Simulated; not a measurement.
# MoS2: do the settings matter for the field gradients?

Cell: a Materials Project structure (computed, not necessarily an observed phase).

Space group P6_3/mmc (No. 194); a = 3.1854, c = 13.1784 Å, γ = 120.00°.

| site | Wyckoff | site symmetry | x | y | z |
| --- | --- | --- | --- | --- | --- |
| Mo | 2b | -6m2 | 0.0000 | 0.0000 | 0.2500 |
| S | 4f | 3m. | 0.3333 | 0.6667 | 0.3677 |

One atom of each set is listed.

Reference run. Level of theory: DFT, PBE, plane waves and PAW, scalar-relativistic, collinear spin, 420 eV cutoff, Γ-centred 11×11×3 k-points, Fermi–Dirac smearing 0.02 eV. Start moments as typed (μB): 2 on each Mo, none on the rest.

(1) The input is changed as follows: `hamiltonian.hubbard`: not typed → {sites: [{species: Mo, l: d, u_eff: 5.0}], double_counting: fll}; `basis.ecutrho_ratio`: not typed → 4. What happens to V_zz (10²¹ V/m²) and η?

Results:

(1) 

```csv
site,V_zz reference,η reference,V_zz changed,η changed
Mo,-7.87,0.00,-10.67,0.00
S,-5.74,0.00,-6.10,0.00
```

The largest change of V_zz is on Mo, from -7.87 to -10.67. In per cent, |V_zz| changes by +36 on Mo, +6 on S (all sites that start above 0.5). SCF iterations: 11 and 35.

On the reference run: Without spin–orbit coupling (the program notes it for Mo) the gradients can shift by some per cent, and by up to a factor of two, as the program warns. The start moments die out, and the run ends without spin.

Cost: of two timed runs behind this (inputs of 6 atoms), the shorter needed 4.2 s of wall time and the longer 11 s, on 4 threads of Intel Xeon 6975P-C (Granite Rapids). Launch command: `dft run input.yaml --threads 4 --pin off --max-ram 8192MiB --backend cpu --events-out ev --progress --plain --runs-dir out`. The hosts were shared with other jobs. The program was a development build.
